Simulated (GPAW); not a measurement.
# Cr (Im-3m) in GPAW: reference runs

Aim: a first look at Cr with PBEsol, on the cell as given and on a disturbed one.

All numbers are computed with GPAW 26.7.0; they aren't measurements. Logs are shortened: lines on timing, memory, paths and dates and some standing lists are left out, and cuts for length are marked. The log counts tension as positive stress, the text compression.

## (1) The structure

Symmetry: Im-3m, No. 229, cubic system. The conventional cell has a = 2.969 Å, b = 2.969 Å, c = 2.969 Å, α = 90.00°, β = 90.00°, γ = 90.00°. Around Cr (site symmetry m-3m) lie 8 Cr at 2.57 Å.

## (2) Single point, PBEsol, collinear spin, ferromagnetic start

File run.py:

```python
from ase import Atoms
from ase.dft.bandgap import bandgap
from ase.io import write
from ase.units import GPa
from gpaw import GPAW, PW, setup_paths

setup_paths.insert(0, '.')

atoms = Atoms(['Cr'],
              cell=[[-1.4844496776, 1.4844496776, 1.4844496776],
                    [1.4844496776, -1.4844496776, 1.4844496776],
                    [1.4844496776, 1.4844496776, -1.4844496776]],
              scaled_positions=[[0.0, 0.0, 0.0]],
              pbc=True)
atoms.set_initial_magnetic_moments([3.0])

calc = GPAW(mode=PW(600),
            xc='PBEsol',
            kpts={'size': (12, 12, 12), 'gamma': True},
            occupations={'name': 'fermi-dirac', 'width': 0.05},
            nbands=11,
            convergence={'density': 1e-05, 'energy': 1e-05},
            maxiter=150,
            txt='gpaw.txt')
atoms.calc = calc
energy = atoms.get_potential_energy()
forces = atoms.get_forces()
stress = atoms.get_stress()
calc.write('gs.gpw')
write('result.traj', atoms)
print(f'Energy: {energy:.6f} eV')
print('Forces (eV/A):')
print(forces.round(4))
print('Stress (GPa):', (stress / GPa).round(3))
print('Moments:', calc.get_magnetic_moments().round(3))
print('Fermi level:', round(calc.get_fermi_level(), 4), 'eV')
print(f'Gap: {bandgap(calc)[0]:.4f} eV, direct: {bandgap(calc, direct=True)[0]:.4f} eV')
```

Potentials or basis: PAW data sets generated in the run's folder for this functional, pw.

Command:

```
> gpaw-setup -f PBEsol Cr
> OMP_NUM_THREADS=1 python run.py
```

gpaw.txt:

```text
__  _  _
 | _ |_)|_||  |
 |__||  | ||/\| - 26.7.0

Input parameters:
  mode=PW(ecut=600.0),
  convergence={'density': 1e-05, 'energy': 1e-05},
  kpts=MonkhorstPack(size=(12, 12, 12), gamma=True),
  maxiter=150,
  nbands=11,
  occupations=Occupations(name='fermi-dirac', width=0.05),
  xc=XC(name='PBEsol')

Diagonalizing LCAO Hamiltonian
Converting LCAO to pw mode

       Cr

Atoms  # Å, Bohr magnetons
|   | symbol |        x |        y |        z |    initial magnetic moments |
|---|--------|----------|----------|----------|-----------------------------|
| 0 |     Cr | 0.000000 | 0.000000 | 0.000000 | ( 0.0000,  0.0000,  3.0000) |

Unit cell  # Å
| periodic |         x |         y |         z |  lengths |     angles |
|----------|-----------|-----------|-----------|----------|------------|
|      yes | -1.484450 |  1.484450 |  1.484450 | 2.571142 | 109.471221 |
|      yes |  1.484450 | -1.484450 |  1.484450 | 2.571142 | 109.471221 |
|      yes |  1.484450 |  1.484450 | -1.484450 | 2.571142 | 109.471221 |

Number of symmetries: 48
Symmetry operations  # r_c * U_cc + t_c -> r_c
|    | kind |            matrix            |
|----|------|------------------------------|
|  0 |  σ   |  1, 1, 1,  0, 0,-1,  0,-1, 0 |
|  1 |  C4  |  1, 1, 1,  0, 0,-1, -1, 0, 0 |
|  2 |  C2  |  1, 1, 1,  0,-1, 0,  0, 0,-1 |
|  3 |  S6  |  1, 1, 1,  0,-1, 0, -1, 0, 0 |
|  4 |  S6  |  1, 1, 1, -1, 0, 0,  0, 0,-1 |
|  5 |  C4  |  1, 1, 1, -1, 0, 0,  0,-1, 0 |
|  6 |  E   |  1, 0, 0,  0, 1, 0,  0, 0, 1 |
|  7 |  σ   |  1, 0, 0,  0, 1, 0, -1,-1,-1 |
|  8 |  σ   |  1, 0, 0,  0, 0, 1,  0, 1, 0 |
|  9 |  C3  |  1, 0, 0,  0, 0, 1, -1,-1,-1 |
| 10 |  C3  |  1, 0, 0, -1,-1,-1,  0, 1, 0 |
| 11 |  σ   |  1, 0, 0, -1,-1,-1,  0, 0, 1 |
| 12 |  σ   |  0, 1, 0,  1, 0, 0,  0, 0, 1 |
| 13 |  C2  |  0, 1, 0,  1, 0, 0, -1,-1,-1 |
| 14 |  C3  |  0, 1, 0,  0, 0, 1,  1, 0, 0 |
| 15 |  S4  |  0, 1, 0,  0, 0, 1, -1,-1,-1 |
| 16 |  S4  |  0, 1, 0, -1,-1,-1,  1, 0, 0 |
| 17 |  C3  |  0, 1, 0, -1,-1,-1,  0, 0, 1 |
| 18 |  C3  |  0, 0, 1,  1, 0, 0,  0, 1, 0 |
| 19 |  S4  |  0, 0, 1,  1, 0, 0, -1,-1,-1 |
| 20 |  σ   |  0, 0, 1,  0, 1, 0,  1, 0, 0 |
| 21 |  C3  |  0, 0, 1,  0, 1, 0, -1,-1,-1 |
| 22 |  C2  |  0, 0, 1, -1,-1,-1,  1, 0, 0 |
| 23 |  S4  |  0, 0, 1, -1,-1,-1,  0, 1, 0 |
| 24 |  C4  |  0, 0,-1,  1, 1, 1,  0,-1, 0 |
| 25 |  σ   |  0, 0,-1,  1, 1, 1, -1, 0, 0 |
| 26 |  S6  |  0, 0,-1,  0,-1, 0,  1, 1, 1 |
| 27 |  C2  |  0, 0,-1,  0,-1, 0, -1, 0, 0 |
| 28 |  C4  |  0, 0,-1, -1, 0, 0,  1, 1, 1 |
| 29 |  S6  |  0, 0,-1, -1, 0, 0,  0,-1, 0 |
| 30 |  S6  |  0,-1, 0,  1, 1, 1,  0, 0,-1 |
| 31 |  C4  |  0,-1, 0,  1, 1, 1, -1, 0, 0 |
| 32 |  C4  |  0,-1, 0,  0, 0,-1,  1, 1, 1 |
| 33 |  S6  |  0,-1, 0,  0, 0,-1, -1, 0, 0 |
| 34 |  σ   |  0,-1, 0, -1, 0, 0,  1, 1, 1 |
| 35 |  C2  |  0,-1, 0, -1, 0, 0,  0, 0,-1 |
| 36 |  C2  | -1, 0, 0,  1, 1, 1,  0, 0,-1 |
| 37 |  S6  | -1, 0, 0,  1, 1, 1,  0,-1, 0 |
| 38 |  S6  | -1, 0, 0,  0, 0,-1,  1, 1, 1 |
| 39 |  C2  | -1, 0, 0,  0, 0,-1,  0,-1, 0 |
| 40 |  C2  | -1, 0, 0,  0,-1, 0,  1, 1, 1 |
| 41 |  i   | -1, 0, 0,  0,-1, 0,  0, 0,-1 |
| 42 |  S4  | -1,-1,-1,  1, 0, 0,  0, 1, 0 |
| 43 |  C3  | -1,-1,-1,  1, 0, 0,  0, 0, 1 |
| 44 |  C3  | -1,-1,-1,  0, 1, 0,  1, 0, 0 |
| 45 |  σ   | -1,-1,-1,  0, 1, 0,  0, 0, 1 |
| 46 |  S4  | -1,-1,-1,  0, 0, 1,  1, 0, 0 |
| 47 |  C2  | -1,-1,-1,  0, 0, 1,  0, 1, 0 |

BZ-sampling:
  Number of BZ points: 1728
  Number of IBZ points: 72

  Monkhorst-Pack size: [12, 12, 12]
  Monkhorst-Pack shift: [0.041666666666666664, 0.041666666666666664, 0.041666666666666664]

K-points  # in reciprocal-cell coordinates
|     |                                coordinates |     weight |
|-----|--------------------------------------------|------------|
|   0 | ( -0.00000000,  -0.00000000,  -0.00000000) | 0.00057870 |
|   1 | (  0.08333333,  -0.00000000,  -0.00000000) | 0.00694444 |
|   2 | (  0.08333333,   0.08333333,  -0.08333333) | 0.00347222 |
|   3 | (  0.16666667,  -0.00000000,  -0.08333333) | 0.01388889 |
|   4 | (  0.16666667,  -0.00000000,  -0.00000000) | 0.00694444 |
|   5 | (  0.16666667,   0.08333333,  -0.08333333) | 0.01388889 |
|   6 | (  0.16666667,   0.16666667,  -0.16666667) | 0.00347222 |
|   7 | (  0.25000000,  -0.08333333,  -0.08333333) | 0.00462963 |
|   8 | (  0.25000000,  -0.00000000,  -0.08333333) | 0.02777778 |
|   9 | (  0.25000000,  -0.00000000,  -0.00000000) | 0.00694444 |
| ... |                                            |            |
|  71 | (  0.50000000,   0.50000000,   0.50000000) | 0.00057870 |

Plane wave coefficients: 466
Cutoff: 600.0 eV

Spin-components: 2 (collinear spins)
Bands:           11
Projectors:      6
Spin-degeneracy: 1
Datatype:        complex128

Parallelization:
  kpt:    1
  domain: 1
  band:   1

Density:
  Valence electrons: 6.0
  Components: 2
  Grid points: [15 15 15]
  Charge: 0.0  # |e|

Potential:
  Grid points: [15 15 15]

species:
  Cr:
    name:    Chromium
    Z:       24.0
    valence: 6
    core:    18
    charge:  0.0  # [|e|]
    compensation charges:
      type: gauss
      rc: 0.35  # [Å]
      lmax: 2
    cutoffs:
      filter: 2.14  # [Å]
      core: 3.04  # [Å]
    projectors
    | kind |    occ | energy [eV] | rcut [Å] |
    |------|--------|-------------|----------|
    |   4s |  1.000 |      -4.015 |    1.164 |
    |   4p |  0.000 |      -0.955 |    1.217 |
    |   3d |  5.000 |      -2.928 |    1.111 |
    |    s |        |      23.196 |    1.164 |
    |    p |        |      26.257 |    1.217 |
    |    d |        |      24.283 |    1.111 |

    Using partial waves for Cr as LCAO basis

Reference energy: -28553.124111  # eV

eigensolver:
  PPCG
  Converge bands: occupied
  niter=2

density mixing:
  MSR1-Mixer
  Pratt-step length: 0.05
  Maximum mixing coefficient: 0.75
  Old densities: 10
  SVD Regularization: 0.005
  Good broyden scale: 1.0
  Trust region scale: 1.0
  Backstep threshold: 4.0
  History deletion threshold: 6.0
  Fourier metric: weight=20.0, sigma=0.015

occupation numbers:
  Fermi-Dirac:
    width: 0.0500  # eV

poisson solver:
  ecut: 4800.0  # eV

xc functional:
  name: PBEsol with 2 nearest neighbor stencil

convergence criteria:
- Maximum integral of absolute [dens]ity change: 1e-05 electrons / valence electron
- Maximum [total energy] change in last 3 cyles: 1e-05 eV / valence electron
- Maximum integral of absolute [eigenst]ate change: 4e-08 eV^2 / valence electron
maximum number of iterations: 150

SCF iterations
|iter     | |      energy | eigst |  dens |  magmom |
|---------|-|-------------|-------|-------|---------|
|iter:   1| |   -8.946049 | -0.24 |       |  +2.9979|
|iter:   2| |   -8.981385 | -1.88 | -0.46 |  +2.9170|
|iter:   3| |   -9.679473 | -1.72 | -0.48 |  +1.3118|
|iter:   4| |   -9.834650 | -1.68 | -0.71 |  -0.1844|
|iter:   5| |   -9.850921 | -2.32 | -1.12 |  -0.1384|
|iter:   6| |   -9.850905 | -2.82 | -1.48 |  +0.3227|
|iter:   7| |   -9.862318 | -2.68 | -1.27 |  -0.0779|
|iter:   8| |   -9.862474 | -3.45 | -1.69 |  -0.0040|
|iter:   9| |   -9.862553 | -5.06 | -2.55 |  -0.0057|
|iter:  10| |   -9.862576 | -5.44 | -2.91 |  +0.0023|
|iter:  11| |   -9.862579c| -6.77 | -3.40 |  -0.0006|
|iter:  12| |   -9.862578c| -8.12c| -3.96 |  +0.0001|
|iter:  13| |   -9.862578c| -8.42c| -4.83 |  -0.0000|
|iter:  14| |   -9.862578c| -9.04c| -5.55c|  -0.0000|

Converged in 14 steps
Energy contributions relative to reference atoms: (reference = -28553.124111)

Energy contributions:
  Kinetic:         -26.172090
  Coulomb:          18.404734
  Zero:              0.196288
  External:          0.000000
  Xc:               -2.288550
  Entropy:          -0.005923
  Spinorbit:         0.000000
  ----------------------------
  Free energy:      -9.865540
  Extrapolated:     -9.862578

dipole moment: (-3.682222, -3.682222, -3.682222)  # |e|*Ang

Total magnetic moment: (0.000000, 0.000000, -0.000001)

Local magnetic moments
|        x |        y |        z |
|----------|----------|----------|
| 0.000000 | 0.000000 | 0.000000 |  # Cr   0

Fermi level: 9.366
Eigenvalues  # (at kpt = [-0.000, -0.000, -0.000])
| band index |      eig [eV] | occ [0-1] |      eig [eV] | occ [0-1] |
|------------|---------------|-----------|---------------|-----------|
|          0 |         2.063 |     1.000 |         2.063 |     1.000 |
|          1 |         8.646 |     1.000 |         8.646 |     1.000 |
|          2 |         8.646 |     1.000 |         8.646 |     1.000 |
|          3 |         8.646 |     1.000 |         8.646 |     1.000 |
|          4 |        10.318 |     0.000 |        10.318 |     0.000 |
|          5 |        10.318 |     0.000 |        10.318 |     0.000 |
|          6 |        21.042 |     0.000 |        21.042 |     0.000 |
|          7 |        21.042 |     0.000 |        21.042 |     0.000 |
|          8 |        21.042 |     0.000 |        21.042 |     0.000 |
|          9 |        31.205 |     0.000 |        31.205 |     0.000 |
|         10 |        31.443 |     0.000 |        31.443 |     0.000 |

No gap
No difference between direct/indirect transitions

Forces  # eV/Ang
|        x |        y |       z |
|----------|----------|---------|
| -0.00000 | -0.00000 | 0.00000 |  # Cr   0

Stress tensor  # eV/Ang^3
|         x |         y |         z |
|-----------|-----------|-----------|
|  0.202989 | -0.000000 | -0.000000 |
| -0.000000 |  0.202989 |  0.000000 |
| -0.000000 |  0.000000 |  0.202989 |

# Writing to gs.gpw (mode='')
```

Run time: 18 s. Hardware: 1 thread of Arm Neoverse V2, shared host; peak memory 0.14 GiB.

Results:

- Free energy: -9.8655 eV
- Pressure: -32.5 GPa
- Band gap on the k mesh: none (metal or under the smearing width)
- Net moment: 0.00 μB per cell

Caveat: the starting moments collapsed, and a magnetic state may lie lower; the pressure on the cell as given is tens of GPa.

## (3) Single point, PBEsol, collinear spin, ferromagnetic start (cell strained at random at fixed volume)

Changes to run.py since step 2:

```diff
@@ -9,6 +9,6 @@
 atoms = Atoms(['Cr'],
-              cell=[[-1.4844496776, 1.4844496776, 1.4844496776],
-                    [1.4844496776, -1.4844496776, 1.4844496776],
-                    [1.4844496776, 1.4844496776, -1.4844496776]],
-              scaled_positions=[[0.0, 0.0, 0.0]],
+              cell=[[-1.480624, 1.472666, 1.422752],
+                    [1.549071, -1.496421, 1.514953],
+                    [1.466923, 1.48272, -1.446506]],
+              scaled_positions=[[0.006545, -0.004915, -0.023264]],
               pbc=True)
```

Potentials or basis: PAW data sets generated in the run's folder for this functional, pw.

Command:

```
> gpaw-setup -f PBEsol Cr
> OMP_NUM_THREADS=1 python run.py
```

gpaw.txt:

```text
__  _  _
 | _ |_)|_||  |
 |__||  | ||/\| - 26.7.0

Input parameters:
  mode=PW(ecut=600.0),
  convergence={'density': 1e-05, 'energy': 1e-05},
  kpts=MonkhorstPack(size=(12, 12, 12), gamma=True),
  maxiter=150,
  nbands=11,
  occupations=Occupations(name='fermi-dirac', width=0.05),
  xc=XC(name='PBEsol')

Diagonalizing LCAO Hamiltonian
Converting LCAO to pw mode

       Cr

Atoms  # Å, Bohr magnetons
|   | symbol |         x |         y |        z |    initial magnetic moments |
|---|--------|-----------|-----------|----------|-----------------------------|
| 0 |     Cr | -0.051431 | -0.017500 | 0.035517 | ( 0.0000,  0.0000,  3.0000) |

Unit cell  # Å
| periodic |         x |         y |         z |  lengths |     angles |
|----------|-----------|-----------|-----------|----------|------------|
|      yes | -1.480624 |  1.472666 |  1.422752 | 2.526898 | 108.653597 |
|      yes |  1.549071 | -1.496421 |  1.514953 | 2.633245 | 108.606203 |
|      yes |  1.466923 |  1.482720 | -1.446506 | 2.538248 | 110.607207 |

Number of symmetries: 1
Symmetry operations  # r_c * U_cc + t_c -> r_c
|   | kind |            matrix            |
|---|------|------------------------------|
| 0 |  E   |  1, 0, 0,  0, 1, 0,  0, 0, 1 |

BZ-sampling:
  Number of BZ points: 1728
  Number of IBZ points: 868

  Monkhorst-Pack size: [12, 12, 12]
  Monkhorst-Pack shift: [0.041666666666666664, 0.041666666666666664, 0.041666666666666664]

[... 110 lines left out ...]
|iter:   8| |   -9.854054 | -4.71 | -2.32 |  +0.0081|
|iter:   9| |   -9.854110 | -4.91 | -2.55 |  -0.0080|
|iter:  10| |   -9.854119 | -5.96 | -2.85 |  +0.0022|
|iter:  11| |   -9.854120c| -6.84 | -3.40 |  -0.0002|
|iter:  12| |   -9.854120c| -7.91c| -4.40 |  +0.0001|
|iter:  13| |   -9.854120c| -7.94c| -4.78 |  +0.0000|
|iter:  14| |   -9.854120c| -8.54c| -5.47c|  +0.0000|

Converged in 14 steps
Energy contributions relative to reference atoms: (reference = -28553.124111)

Energy contributions:
  Kinetic:         -26.065010
  Coulomb:          18.312394
  Zero:              0.196449
  External:          0.000000
  Xc:               -2.295065
  Entropy:          -0.005777
  Spinorbit:         0.000000
  ----------------------------
  Free energy:      -9.857009
  Extrapolated:     -9.854120

dipole moment: (10.843086, -3.792473, -3.146913)  # |e|*Ang

Total magnetic moment: (0.000000, 0.000000, 0.000003)

Local magnetic moments
|        x |        y |        z |
|----------|----------|----------|
| 0.000000 | 0.000000 | 0.000002 |  # Cr   0

Fermi level: 9.362
Eigenvalues  # (at kpt = [-0.000, -0.000, -0.000])
| band index |      eig [eV] | occ [0-1] |      eig [eV] | occ [0-1] |
|------------|---------------|-----------|---------------|-----------|
|          0 |         2.066 |     1.000 |         2.066 |     1.000 |
|          1 |         8.407 |     1.000 |         8.407 |     1.000 |
|          2 |         8.568 |     1.000 |         8.568 |     1.000 |
|          3 |         8.910 |     1.000 |         8.910 |     1.000 |
|          4 |        10.255 |     0.000 |        10.255 |     0.000 |
|          5 |        10.410 |     0.000 |        10.410 |     0.000 |
|          6 |        21.015 |     0.000 |        21.015 |     0.000 |
|          7 |        21.033 |     0.000 |        21.033 |     0.000 |
|          8 |        21.041 |     0.000 |        21.041 |     0.000 |
|          9 |        30.710 |     0.000 |        30.710 |     0.000 |
|         10 |        31.425 |     0.000 |        31.192 |     0.000 |

No gap
No difference between direct/indirect transitions

Forces  # eV/Ang
|       x |        y |        z |
|---------|----------|----------|
| 0.00000 | -0.00000 | -0.00000 |  # Cr   0

Stress tensor  # eV/Ang^3
|         x |         y |         z |
|-----------|-----------|-----------|
|  0.224440 | -0.001532 |  0.014296 |
| -0.001532 |  0.194723 | -0.005211 |
|  0.014296 | -0.005211 |  0.184453 |

# Writing to gs.gpw (mode='')
```

It took 2.9 min on 1 thread of Arm Neoverse V2, shared host; peak memory 0.35 GiB.

What came out:

| Quantity | Value |
| --- | --- |
| Free energy | -9.8570 eV |
| Pressure | -32.2 GPa |
| Band gap on the k mesh | none (metal or under the smearing width) |
| Net moment | 0.00 μB per cell |

Levels at points of the mesh, in eV from the Fermi level:
Spin up:
```
           k point  band 1  band 2  band 3  band 4  band 5  band 6
(0.00, 0.00, 0.00)   -7.30   -0.96   -0.79   -0.45    0.89    1.05
(0.00, 0.00, 0.50)   -3.75   -1.91    0.84    0.94    1.16    2.40
(0.00, 0.50, 0.00)   -3.78   -2.04    0.54    1.00    1.36    2.26
(0.00, 0.50, 0.50)   -3.76   -2.15    0.95    1.09    1.32    2.35
(0.50, 0.00, 0.00)   -3.76   -2.10    1.02    1.22    1.23    2.45
(0.50, 0.00, 0.50)   -3.74   -1.88    0.77    1.09    1.32    2.52
(0.50, 0.50, 0.00)   -3.75   -1.92    0.80    0.88    1.21    2.34
(0.50, 0.50, 0.50)   -3.57   -3.51    1.83    2.10    2.28    8.83
```
Spin down:
```tsv
k point	band 1	band 2	band 3	band 4	band 5	band 6
(0.00, 0.00, 0.00)	-7.30	-0.96	-0.79	-0.45	0.89	1.05
(0.00, 0.00, 0.50)	-3.75	-1.91	0.84	0.94	1.16	2.40
(0.00, 0.50, 0.00)	-3.78	-2.04	0.54	1.00	1.36	2.26
(0.00, 0.50, 0.50)	-3.76	-2.15	0.95	1.09	1.32	2.35
(0.50, 0.00, 0.00)	-3.76	-2.10	1.02	1.22	1.23	2.45
(0.50, 0.00, 0.50)	-3.74	-1.88	0.77	1.09	1.32	2.52
(0.50, 0.50, 0.00)	-3.75	-1.92	0.80	0.88	1.21	2.34
(0.50, 0.50, 0.50)	-3.57	-3.51	1.83	2.10	2.28	8.83
```

Caveat: the starting moments collapsed, and a magnetic state may lie lower; the cell as given lies far from equilibrium.

## (4) Equation of state, PBEsol, collinear spin, ferromagnetic start

File run.py:

```python
from ase import Atoms
from ase.eos import EquationOfState
from ase.io import Trajectory
from ase.units import GPa
from gpaw import GPAW, PW, setup_paths

setup_paths.insert(0, '.')

atoms = Atoms(['Cr'],
              cell=[[-1.4844496776, 1.4844496776, 1.4844496776],
                    [1.4844496776, -1.4844496776, 1.4844496776],
                    [1.4844496776, 1.4844496776, -1.4844496776]],
              scaled_positions=[[0.0, 0.0, 0.0]],
              pbc=True)
atoms.set_initial_magnetic_moments([3.0])

traj = Trajectory('eos.traj', 'w')
volumes, energies = [], []
for x in [0.94, 0.96, 0.98, 1.0, 1.02, 1.04, 1.06]:
    a = atoms.copy()
    a.set_cell(atoms.cell * x**(1 / 3), scale_atoms=True)
    calc = GPAW(mode=PW(600),
                xc='PBEsol',
                kpts={'size': (12, 12, 12), 'gamma': True},
                occupations={'name': 'fermi-dirac', 'width': 0.05},
                nbands=11,
                convergence={'density': 1e-05, 'energy': 1e-05},
                maxiter=150,
                txt=f'eos-{x:.2f}.txt')
    a.calc = calc
    energies.append(a.get_potential_energy(force_consistent=True))
    volumes.append(a.get_volume())
    p = -a.get_stress()[:3].mean() / GPa
    calc.write(f'eos-{x:.2f}.gpw')
    traj.write(a)
    print(f'{x:.2f} {volumes[-1]:10.4f} A^3 {energies[-1]:14.6f} eV {p:9.3f} GPa', flush=True)

v0, e0, B = EquationOfState(volumes, energies, eos='birchmurnaghan').fit()
print(f'V0 = {v0:.4f} A^3, E0 = {e0:.6f} eV, B0 = {B / GPa:.2f} GPa')
```

Command:

```
> gpaw-setup -f PBEsol Cr
> OMP_NUM_THREADS=1 python run.py
```

It took 1.8 min on 1 thread of Arm Neoverse V2, shared host; peak memory 0.2 GiB.

The run converged. Its results:

| Item | Value |
| --- | --- |
| Equilibrium volume | 11.12 Å³/atom (rough: see the caveat) |
| Bulk modulus | 282 GPa (rough) |

Energy against volume, from the lowest point:
| volume (Å³/atom) | energy (meV/atom) |
| --- | --- |
| 12.299 | 0.00 |
| 12.561 | 40.00 |
| 12.823 | 85.34 |
| 13.084 | 135.38 |
| 13.346 | 189.46 |
| 13.608 | 247.23 |
| 13.870 | 308.03 |

Caveat: the minimum lies near or beyond the end of the volumes run.
